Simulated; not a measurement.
Runs of the program on Ti2AlC. Symmetry: P6_3/mmc, No. 194, hexagonal system. The conventional cell has a = 3.057 Å, b = 3.057 Å, c = 13.686 Å, α = 90.00°, β = 90.00°, γ = 120.00°. Ti (site symmetry 3m) has 3 C at 2.11 Å as nearest neighbours. Al (site symmetry -6m2) is surrounded by 6 Ti at 2.88 Å and 6 Al at 3.06 Å. Around C (site symmetry -3m) lie 6 Ti at 2.11 Å. The cell comes from a database or a generator and needn't be the stable form of this composition.

```tsv
task	level	cell	cutoff (eV)	points for each segment of the path	gap on the mesh (eV)	pressure (GPa)	relaxed volume (Å³/atom)	largest force (eV/Å)
relaxation of cell and atoms	r2SCAN	relaxed	500	-	none	0.0	13.85	-
band structure	r2SCAN	as given	500	10	none	-0.3	-	(a)
relaxation of cell and atoms	LDA	relaxed	420	-	none	0.0	13.29	-
band structure	LDA	as given	420	10	none	(b)	-	0.55
```

Alike in all rows: potentials or basis built-in PAW; no spin polarisation; k mesh 10 × 10 × 2; smearing fermi-dirac 0.05 eV.

**Question.** Fill in the values left out.

**Answer.** (a) 0.13; (b) -7.2.

Caveats: the PAW data sets come from PBE, with cores solved anew for the run's functional, which leaves a small shift of forces and pressure; the plane-wave basis is chosen anew once the cell has moved, so the energies of steps on either side of that aren't comparable (some runs).

A gap of «none» marks a metal or a gap under the smearing width.

Wall times with 8 atoms in the input: LDA band structure, 15 s; r2SCAN band structure, 26 s; r2SCAN cell relaxation, 37 s; LDA cell relaxation, 44 s. They ran on 4 threads of Intel Xeon at 2.5 GHz (Skylake/Cascade Lake). Each time covers all that its run computed. The hosts were shared, so the times are rough. The program was a development build.
